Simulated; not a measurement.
# TiRh: response to a shear that moves c along a

An exercise on one series of results from a longer session: the logs are not shown, and one member is left open.

Method: DFT PBEsol, scalar-relativistic, plane waves, PAW.

2 further runs of the same task are left out: 2 set aside as unsound or not needed.

**Starting point**

It takes space group P4/mmm (No. 123, tetragonal). The conventional cell has a = 2.926 Å, b = 2.926 Å, c = 3.370 Å, α = 90.00°, β = 90.00°, γ = 90.00°. Ti (site symmetry 4/mmm) is surrounded by 8 Rh at 2.67 Å and 4 Ti at 2.93 Å. Rh (site symmetry 4/mmm) has 8 Ti at 2.67 Å and 4 Rh at 2.93 Å in its first shell of neighbours.

Structure file:

```cif
data_structure
_symmetry_space_group_name_H-M 'P4/mmm'
_symmetry_Int_Tables_number 123
_cell_length_a 2.9264
_cell_length_b 2.9264
_cell_length_c 3.3702
_cell_angle_alpha 90.000
_cell_angle_beta 90.000
_cell_angle_gamma 90.000
_cell_volume 28.86
loop_
_atom_site_label
_atom_site_type_symbol
_atom_site_symmetry_multiplicity
_atom_site_Wyckoff_symbol
_atom_site_fract_x
_atom_site_fract_y
_atom_site_fract_z
_atom_site_occupancy
Ti1 Ti 1 d 0.50000 0.50000 0.50000 1
Rh1 Rh 1 a 0.00000 0.00000 0.00000 1
```

It is the result of an earlier relaxation at this level (volume 14.43 Å³/atom; gap on the mesh: none (metal)).

The unstrained cell comes from an earlier run at this level (2 atoms, E(σ→0) -8814.1375 eV, gap none (metal)).

Set-up of the first run:

The input, input.yaml:

```yaml
crystal:
  lattice:
    - [2.9263504185, 0.0, 0.0]
    - [0.0, 2.9263504185, 0.0]
    - [0.0337021125, 0.0, 3.3702112462]
  atoms:
    - { symbol: Ti, position: [0.5, 0.5, 0.5] }
    - { symbol: Rh, position: [0.0, 0.0, 0.0] }
basis:
  ecutwfc: 420
kpoints:
  mp_grid: { grid: [18, 18, 16] }
hamiltonian:
  xc: pbesol
scf:
  occupations: { method: gaussian, width: 0.1 }
output:
  forces: true
  stress: true
  eigenvalues: true
  write_density: true
  write_potential: true
  elf: true
  volumetric_format: npy
```

The run is started by

```bash
> dft run input.yaml --threads 1 --pin off --max-ram 2560MiB --backend cpu --events-out ev --progress --plain --runs-dir out
```

Steps of the session up to this table: The cell strained by +1.0 %; Strain +2.0 %; Strain +3.0 %; The cell strained by +4.0 %; The cell strained by +6.0 %.

One of the session's tables, all rows but one given; the rest of the session is left out.

It belongs to the step «Energy and stress against strain (a metal throughout)». Lengths are those of the vectors of the cell that was run; stresses in GPa:

```
strain (%)  ΔE (meV/atom)
      +0.0            0.0
      +1.0            0.2
      +2.0            1.0
      +3.0              ?
      +4.0            4.0
      +6.0            9.2
```

Estimate the missing values for strain (%) = +3.0.

Worked estimate for «ΔE (meV/atom)». A straight line through the neighbours (2.0, 1.0) and (4.0, 4.0) gives 1.0 + (4.0 − 1.0) × (3.0 − 2.0) / (4.0 − 2.0) = 2.5; a parabola fitted to 4 rows on both sides gives 2.2.

As computed: ΔE (meV/atom): 2.2. In «ΔE (meV/atom)» the line misses by +0.3 and the parabola by 0.0.

ΔE is over the unstrained cell. Stress in GPa, positive in compression, on the Cartesian axes of the input. 

To keep in mind: Warnings in the runs' records: level index not settled.

Wall times with 2 atoms in the input: PBEsol cell relaxation, 34 s; PBEsol single point (6 runs), 8.8 to 75 s each. They ran on one thread of Arm Neoverse N1 or Arm Neoverse V2. This isn't a like-for-like benchmark. The hosts were shared with other jobs. The program was a development build.
